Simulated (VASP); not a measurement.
TiH2 under changes of volume

One of the cells (7.398 Å³/atom); the others are scaled copies at fixed shape and fractional positions:

```
Ti H
1.0
     0.00000    2.23047    2.23047
     2.23047    0.00000    2.23047
     2.23047    2.23047    0.00000
Ti H
1 2
Direct
  0.00000 0.00000 0.00000
  0.75000 0.75000 0.75000
  0.25000 0.25000 0.25000
```

```yaml
Program: VASP 6.6.1
Functional: PBE
Potentials_or_basis: VASP PAW PBE potentials, release 64 (Ti_sv, H)
Cutoff: 520 eV
k_mesh: 10 × 10 × 10
Occupations: fermi-dirac, width 0.05 eV
Spin: no spin polarisation
```

| volume (Å³/atom) | energy over the lowest point (meV/atom) | pressure (GPa) |
| --- | --- | --- |
| 6.818 | 9.93 | 8.8 |
| 6.963 | 3.44 | 5.2 |
| 7.108 | 0.00 | 2.1 |
| 7.398 | ? | ? |
| 7.543 | 5.17 | -5.8 |
| 7.688 | 11.28 | -8.0 |

Problem. What does the run at 7.398 Å³/atom give?

Solution. Energy over the lowest point 1.10 meV/atom; pressure -3.4 GPa.

Worked out: A Birch-Murnaghan fit of order 3 (a polynomial in V^(-2/3)) to the other rows has its minimum at 7.22 Å³/atom with B0 = V·E''(V) = 140 GPa and B' = 3.9. It gives 1.11 meV/atom at 7.398 Å³/atom, against the run's 1.10, and -dE/dV = -3.3 GPa, against -3.4.

Energies are extrapolated to zero smearing.

Cost: 6 timed runs behind this (PBE equation of state; inputs of 3 atoms) took 17 to 19 s of wall time each (median 17 s), on one MPI rank of AMD EPYC 7R13 (Zen 3). Launch command: `mpirun -np 1 vasp_std > vasp.out`. The hosts were shared with other jobs.
